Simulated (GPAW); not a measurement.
Input of a GPAW 26.7.0 run:

The input run.py:

```python
from ase import Atoms
from ase.dft.bandgap import bandgap
from ase.io import write
from ase.units import GPa
from gpaw import GPAW, PW, setup_paths

setup_paths.insert(0, '.')

atoms = Atoms(['Tl', 'Cl'],
              cell=[[3.834, 0.0, 0.0],
                    [0.0, 3.834, 0.0],
                    [0.0, 0.0, 3.834]],
              scaled_positions=[[0.0, 0.0, 0.0],
                                [0.5, 0.5, 0.5]],
              pbc=True)

calc = GPAW(mode=PW(600),
            xc='PBEsol',
            kpts={'size': (7, 7, 7), 'gamma': True},
            occupations={'name': 'fermi-dirac', 'width': 0.05},
            nbands=19,
            convergence={'density': 1e-05, 'energy': 1e-05},
            maxiter=150,
            txt='gpaw.txt')
atoms.calc = calc
energy = atoms.get_potential_energy()
forces = atoms.get_forces()
stress = atoms.get_stress()
calc.write('gs.gpw')
write('result.traj', atoms)
print(f'Energy: {energy:.6f} eV')
print('Forces (eV/A):')
print(forces.round(4))
print('Stress (GPa):', (stress / GPa).round(3))
print('Fermi level:', round(calc.get_fermi_level(), 4), 'eV')
print(f'Gap: {bandgap(calc)[0]:.4f} eV, direct: {bandgap(calc, direct=True)[0]:.4f} eV')

path = atoms.cell.bandpath('GXMGRX,MR', npoints=60, eps=1e-4)
bs_calc = calc.fixed_density(kpts=path, symmetry='off', nbands=31,
                             convergence={'bands': 'CBM+6.0', 'eigenstates': 1e-6}, txt='bands.txt')
bs = bs_calc.band_structure()
bs.write('bs.json')
print(f'Gap on the path: {bandgap(bs_calc)[0]:.4f} eV')
```

Potentials or basis: PAW data sets generated in the run's folder for this functional, pw.

Command:

```console
$ gpaw-setup -f PBEsol Cl Tl
$ OMP_NUM_THREADS=1 python run.py
```

**Question.** Predict the band gap along the path.

**Answer.** 1.88 eV, direct.

**Question.** Predict the pressure.

**Answer.** -1.5 GPa.

Levels at the corners of the path, in eV from the valence-band top:
```
point  band 6  band 7  band 8  band 9  band 10  band 11  band 12  band 13  band 14  band 15
    Γ   -9.68   -4.61   -1.57   -1.57    -1.57     7.60     7.60     7.67     7.67     7.67
    X   -9.67   -5.51   -1.12   -1.12     0.00     1.88     6.40     6.40     8.54    11.30
    M   -9.60   -3.39   -3.08   -3.08    -1.08     4.75     4.75     8.19     8.33    11.16
    Γ   -9.68   -4.61   -1.57   -1.57    -1.57     7.60     7.60     7.67     7.67     7.67
    R   -9.60   -2.15   -2.07   -2.07    -2.07     2.35     2.35     2.35    12.62    12.62
    X   -9.67   -5.51   -1.12   -1.12     0.00     1.88     6.40     6.40     8.54    11.30
    M   -9.60   -3.39   -3.08   -3.08    -1.08     4.75     4.75     8.19     8.33    11.16
    R   -9.60   -2.15   -2.07   -2.07    -2.07     2.35     2.35     2.35    12.62    12.62
```

Caveat: spin-orbit coupling is left out, which moves the levels of the heavy elements.

Cost: the PBEsol band structure behind this (2 atoms in its input) took 79 s (wall time) on one thread of AMD EPYC 7571. The host was shared, so the time is rough.
